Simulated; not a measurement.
The cell is COD entry 1536814, as deposited and not checked against the literature; nothing was relaxed.

CaSi2: DFT, PBE, all-electron PAW with datasets made for the crystal, scalar-relativistic.

Command: `dft run input.yaml --threads 1 --pin off --max-ram 3072MiB --backend cpu --events-out ev --progress --plain --runs-dir out` The run took 12 s on 1 thread of AMD EPYC 9R14 (Zen 4), on a shared host.

```yaml
crystal:
  lattice:
    - [3.8500009506, 0.0, 0.0]
    - [-1.9250004753, 3.3341986279, 0.0]
    - [0.0, 0.0, 5.2]
  atoms:
    - { symbol: Ca, position: [0.0, 0.0, 0.0] }
    - { symbol: Si, position: [0.3333333333, 0.6666666667, 0.4] }
    - { symbol: Si, position: [0.6666666667, 0.3333333333, 0.6] }
kpoints:
  mp_grid: { grid: [11, 11, 7] }
  band_path:
    path:
      - [0.0, 0.0, 0.0]
      - [0.5, 0.0, 0.0]
      - [0.3333333333, 0.3333333333, 0.0]
      - [0.0, 0.0, 0.0]
      - [0.0, 0.0, 0.5]
      - [0.5, 0.0, 0.5]
      - [0.3333333333, 0.3333333333, 0.5]
      - [0.0, 0.0, 0.5]
      - [0.5, 0.0, 0.5]
    npoints: 8
scf:
  occupations: { method: fermi_dirac, width: 0.08 }
hamiltonian:
  xc: pbe
  pseudopotentials: { kind: all_electron, datasets: crystal }
output:
  forces: true
  stress: true
  eigenvalues: true
  efg: { contact_densities: true }
```

Output:

```
hamiltonian.pseudopotentials.datasets: crystal makes datasets for this crystal and solves the spheres of its atoms anew in each pass: cutoff 220.0 eV, the density's 880.0 eV; for an error of 0.50 meV an atom under PBE, 1.5 meV for the cell; an energy difference from a run of another recipe may be off by several times the error for the cell, under r2SCAN by more, where some 0.1 meV an atom stays at smaller errors; Si in spheres of 1.222 Å, 4 of its electrons in bands; Ca in spheres of 1.376 Å, 10 of its electrons in bands
band count auto-derived: 14 (N_el = 18.0; filled up to band 9; 13 by the electrons, moments and atoms)
Engine: dft
Pseudopotentials: kind: all_electron
Pseudopotential: Ca, paw, valence charge 10, recommended cutoff 220 eV (normal), Koelling and Harmon's equation, gaussian nucleus
Pseudopotential: Si, paw, valence charge 4, recommended cutoff 220 eV (normal), Koelling and Harmon's equation, gaussian nucleus
Functional definition: PBE
  parameter kappa = 0.804
  parameter beta = 0.06672455060314922
  exchange = pbe_x(kappa = kappa, mu = beta*pi^2/3)
  correlation = pbe_c(beta = beta)
Crystal: 3 atoms, lattice volume = 66.751 Å³
Basis set: ecut = 220 eV, 493 PW (Γ), exchange–correlation on 40×40×54 points (8 copies of the dense FFT grid, shifted against one another)
Bands: 14, of which v1, the nominal top of the filled ones, is band 9 counted from 1 (8 counted from 0)
Symmetry: 12 space group operations
Space group: P-3m1 (ITA 164), of the structure as read, at distance tolerance 4.1e-5 Å
k-points: 94 of 847
Non-local potential: Ca, projectors of the file, l = 0: 2, l = 1: 2, l = 2: 2
Non-local potential: Si, projectors of the file, l = 0: 1, l = 1: 1
PAW form: soft (Blöchl's): semilocal exchange-correlation on the pseudo side does not see the compensation charge
PAW one-centre angular grid: Ca, 110 points (default); XC on its mesh's 1969 points in the sphere
PAW one-centre angular grid: Si, 110 points (default); XC on its mesh's 1961 points in the sphere
Initial density: superposition of atomic densities (neutral atoms: chi_scale 0, normalization atom)
Initial wavefunctions: pseudopotential atomic-orbital guess
Functional: x = pbe(κ = 0.804, μ = 0.2195149727645171), c = pbe(β = 0.06672455060314922)
iter 1 solved again at ethr=3.03e-3 eV; its pass at ethr=1.00e-1 eV (dr2=5.45e-1 eV) is discarded
SCF iter   1: F=—  HF=-34300.057024 eV  |F-HF|=—  |Δ(HF+E_count)|=         —  Δρ=2.74e-2  dr2=5.85e-1  ethr=3.03e-3  ⟨swp⟩=4.3  Hψ=8549  notcnv=0
preconditioner: auto → none  [metal: Δε(μ)=0.070 eV  Ē_g=7.193 eV  σ=0.080 eV  W_gap=0.21  n_scr=8 (ndim 8)  ℏωp=14.4 eV  f_vac=0.004  D(μ)=0.29/eV (n_scr^D=0)  sad-step TF]
SCF iter   2: F=—  HF=-34300.023558 eV  |F-HF|=—  |Δ(HF+E_count)|=   3.35e-2  Δρ=1.75e-2  dr2=2.47e-1  ethr=3.03e-3  ⟨swp⟩=2.0  Hψ=2636  notcnv=0  defer=2
iter 3 solved again at ethr=9.43e-5 eV; its pass at ethr=1.37e-3 eV (dr2=1.70e-2 eV) is discarded
SCF iter   3: F=—  HF=-34300.022917 eV  |F-HF|=—  |Δ(HF+E_count)|=   6.42e-4  Δρ=3.24e-3  dr2=1.80e-2  ethr=9.43e-5  ⟨swp⟩=2.4  Hψ=6858  notcnv=0  defer=24
SCF iter   4: F=—  HF=-34300.022574 eV  |F-HF|=—  |Δ(HF+E_count)|=   3.43e-4  Δρ=2.20e-3  dr2=1.27e-2  ethr=9.43e-5  ⟨swp⟩=4.1  Hψ=3777  notcnv=0  defer=2
SCF iter   5: F=—  HF=-34300.020120 eV  |F-HF|=—  |Δ(HF+E_count)|=   2.45e-3  Δρ=1.10e-3  dr2=3.26e-3  ethr=7.05e-5  ⟨swp⟩=2.2  Hψ=2469  notcnv=0  defer=2
SCF iter   6: F=—  HF=-34300.019549 eV  |F-HF|=—  |Δ(HF+E_count)|=   5.71e-4  Δρ=4.39e-4  dr2=4.86e-4  ethr=1.81e-5  ⟨swp⟩=3.2  Hψ=3371  notcnv=0  defer=1
SCF iter   7: F=—  HF=-34300.019444 eV  |F-HF|=—  |Δ(HF+E_count)|=   1.06e-4  Δρ=1.36e-4  dr2=5.41e-5  ethr=2.70e-6  ⟨swp⟩=3.3  Hψ=2519  notcnv=0  defer=2
SCF iter   8: F=—  HF=-34300.019439 eV  |F-HF|=—  |Δ(HF+E_count)|=   4.14e-6  Δρ=2.59e-5  dr2=1.92e-6  ethr=3.01e-7  ⟨swp⟩=3.6  Hψ=2681  notcnv=0
SCF iter   9: F=-34300.019440 eV  HF=-34300.019440 eV  |F-HF|=1.27e-8  |Δ(HF+E_count)|=   1.04e-7  Δρ=4.07e-6  dr2=2.04e-8  ethr=1.07e-8  ⟨swp⟩=4.0  Hψ=2847  notcnv=0
SCF 1 converged in 9 iterations: F = -34300.019442 eV  dr2 = 2.04e-8
  Residual-converged pass: ⟨swp⟩=5.1  Hψ=4098  notcnv=0  max |occ|·‖R‖ = 6.4e-6 eV (tolerance 6.5e-6 eV)  dr2=1.40e-8  dr2_onsite=5.12e-9  max |Δocc| = 6.6e-8
  greatest PAW one-centre occupation: 0.994 electrons in one spin orbital (limit 2), on the Ca atom at site 0 (counted from 0), in its partial waves of l = 0
NSCF: frozen V_eff on 65 k-points
SCF converged after 9 iterations
Free energy (F): -34300.019442 eV
Harris-Foulkes:  -34300.019442 eV  (|F-HF|=1.27e-8)
Internal energy: -34300.012820 eV  (E = F + TS)
E sigma→0 (E₀):  -34300.016131 eV
Entropy (-TS):   -0.006622 eV (-2.207 meV/atom)
Past the cutoff: the bands carry plane waves up to 1.75 times it, of which those up to 1.5 times it add -0.000157 eV an atom, each by itself; the spheres take 0.000076 eV an atom off the energy for waves past 1.75 times it
By the cutoff:   a pressure is off by up to 0.005 GPa (1.2 times the spheres' own share and the shells' term, over an atom's volume, and 0.004 GPa: a bound that held against runs at twice the plane waves)
Past the cutoffs: a stress includes 0.0013 GPa for waves and charges beyond them, in addition to the slope of what the spheres take
In the spheres:  the bands' charges fall short by 2.5e-7 e at most (sound up to 1e-3)
Fermi energy:    8.773739 eV
--- Per-component energies (eV) ---
  The terms above E_closure are by the made datasets' own strengths, without shells solved beside the bands.
--- Forces (eV/Å), atoms counted from 1 ---
  atom   1  Ca    -0.00000000    -0.00000000     0.00000000
  atom   2  Si     0.00000000     0.00000000     0.85349983
  atom   3  Si    -0.00000000    -0.00000000    -0.85349983
  max |Σ_I F_I| component: 1.11e-16 eV/Å
--- Stress (GPa, compression-positive) ---
        0.103416      -0.000000      -0.000000
       -0.000000       0.103416       0.000000
       -0.000000       0.000000      -3.865820
  P = ⅓ Tr σ = -1.2197 GPa (-12.197 kbar)
--- PAW observables at the nuclei: V_zz in 10²¹ V/m², potentials from the cell's mean, atoms counted from 1 ---
  atom   1  Ca V_zz =    +0.836195   η = 0.0000   by run symmetry: allowed
            electrostatic potential = -2213.411875 V   contact ρ = 41299.340382 e/Å³
  atom   2  Si V_zz =    -1.262087   η = 0.0000   by run symmetry: allowed
            electrostatic potential = -1358.884578 V   contact ρ = 12822.164642 e/Å³
  atom   3  Si V_zz =    -1.262087   η = 0.0000   by run symmetry: allowed
            electrostatic potential = -1358.884578 V   contact ρ = 12822.164642 e/Å³
--- Band table (eV; the first three rows and the last of 94) ---
  k-point 0: bands = ["-32.8858", "-13.9761", "-13.8285", "-13.8285", "-2.6740", "4.0224", "6.0732", "7.6338", "7.6338", "10.5016", "11.0848", "11.0848"]
  k-point 1: bands = ["-32.8857", "-13.9779", "-13.8285", "-13.8285", "-2.6250", "3.5473", "6.7135", "7.6837", "7.6837", "10.5234", "10.6201", "10.6201"]
  k-point 2: bands = ["-32.8857", "-13.9820", "-13.8284", "-13.8284", "-2.5077", "2.8436", "7.8110", "7.8110", "7.9219", "10.0938", "10.0938", "10.5766"]
  k-point 93: bands = ["-32.8722", "-13.9515", "-13.9387", "-13.9111", "0.3955", "1.0440", "4.2163", "5.7863", "6.1315", "9.1324", "10.9511", "11.1551"]
```
